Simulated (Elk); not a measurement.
Wanted: the native input for an Elk 11.2.3 (patched build) run.

- Task: band structure
- Functional: LDA
- Potentials or basis: APW+lo
- rgkmax: 8
- k mesh: 8 × 8 × 8
- Occupations: fermi-dirac, width 0.05 eV
- Spin: no spin polarisation
- Band path: G-X-W-K-G-L-U-W-L-K
- Local orbitals added to the species files: ["P d", "Al d"]
- tasks: [0, 21]
- Muffin-tin radii: Al 2.08, P 2.08 bohr
- gmaxvr: 14
- lmaxapw: 9
- lmaxo: 8
- nrmtscf: 1.5
- nempty: 8
- epspot: 1e-06
- epsengy: 1e-05
- maxscl: 120
- tforce: yes

The system is AlP.

```
P Al
1.0
     0.00000    2.72550    2.72550
     2.72550    0.00000    2.72550
     2.72550    2.72550    0.00000
P Al
1 1
Direct
  0.75000 0.75000 0.75000
  0.00000 0.00000 0.00000
```

One way to write it, as run:

elk.in

```
tasks
  0
  21

xctype
  3

rgkmax
  8.0

gmaxvr
  14.0

lmaxapw
  9

lmaxo
  8

nrmtscf
  1.5

nempty
  8

epspot
  1e-06

epsengy
  1e-05

maxscl
  120

stype
  3

swidth
  0.001837466

tforce
  .true.

plot1d
  10 80
  0.0 0.0 0.0
  0.5 0.0 0.5
  0.5 0.25 0.75
  0.375 0.375 0.75
  0.0 0.0 0.0
  0.5 0.5 0.5
  0.625 0.25 0.625
  0.5 0.25 0.75
  0.5 0.5 0.5
  0.375 0.375 0.75

sppath
  './'

avec
  0.00000000000 5.15044855267 5.15044855267
  5.15044855267 0.00000000000 5.15044855267
  5.15044855267 5.15044855267 0.00000000000

atoms
  2
  'P.in'
  1
  0.7500000000 0.7500000000 0.7500000000   0.000 0.000 0.000
  'Al.in'
  1
  0.0000000000 0.0000000000 0.0000000000   0.000 0.000 0.000

ngridk
  8 8 8
```

P.in

```
 'P'                                        : spsymb
 'phosphorus'                               : spname
  -15.0000                                  : spzn
   56461.71230                              : spmass
  0.516398E-06    2.0800    39.7177    400    : rminsp, rmt, rmaxsp, nrmt
   7                                        : nstsp
   1   0   1   2.00000  T                   : nsp, lsp, ksp, occsp, spcore
   2   0   1   2.00000  T
   2   1   1   2.00000  T
   2   1   2   4.00000  T
   3   0   1   2.00000  F
   3   1   1   1.00000  F
   3   1   2   2.00000  F
   1                                        : apword
    0.1500   0  F                           : apwe0, apwdm, apwve
   0                                        : nlx
  4    : nlorb
   0   2                                    : lorbl, lorbord
    0.1500   0  F                           : lorbe0, lorbdm, lorbve
    0.1500   1  F
   1   2                                    : lorbl, lorbord
    0.1500   0  F                           : lorbe0, lorbdm, lorbve
    0.1500   1  F
   0   2                                    : lorbl, lorbord
    0.1500   0  F                           : lorbe0, lorbdm, lorbve
   -0.5151   0  T
   2   2
    0.3000   0  F
    0.3000   1  F
```

Al.in

```
 'Al'                                       : spsymb
 'aluminium'                                : spname
  -13.0000                                  : spzn
   49184.33496                              : spmass
  0.554700E-06    2.0800    55.3437    400    : rminsp, rmt, rmaxsp, nrmt
   6                                        : nstsp
   1   0   1   2.00000  T                   : nsp, lsp, ksp, occsp, spcore
   2   0   1   2.00000  T
   2   1   1   2.00000  F
   2   1   2   4.00000  F
   3   0   1   2.00000  F
   3   1   1   1.00000  F
   1                                        : apword
    0.1500   0  F                           : apwe0, apwdm, apwve
   0                                        : nlx
  4    : nlorb
   0   2                                    : lorbl, lorbord
    0.1500   0  F                           : lorbe0, lorbdm, lorbve
    0.1500   1  F
   1   2                                    : lorbl, lorbord
    0.1500   0  F                           : lorbe0, lorbdm, lorbve
    0.1500   1  F
   1   2                                    : lorbl, lorbord
    0.1500   0  F                           : lorbe0, lorbdm, lorbve
   -2.5562   0  T
   2   2
    0.3000   0  F
    0.3000   1  F
```

Potentials or basis: APW+lo.

Launch:

```sh
$ OMP_NUM_THREADS=2 elk
```

Results of the run:

```json
{"Band gap on the k mesh": "1.44 eV, indirect (least direct gap 3.14 eV)", "Band gap along the path": "1.44 eV, indirect (least direct gap 3.14 eV)"}
```

Caveat: some core charge leaks from the spheres.

Run time: 26 s on 2 threads of Arm Neoverse V1, on a shared host, peak memory 0.09 GiB.
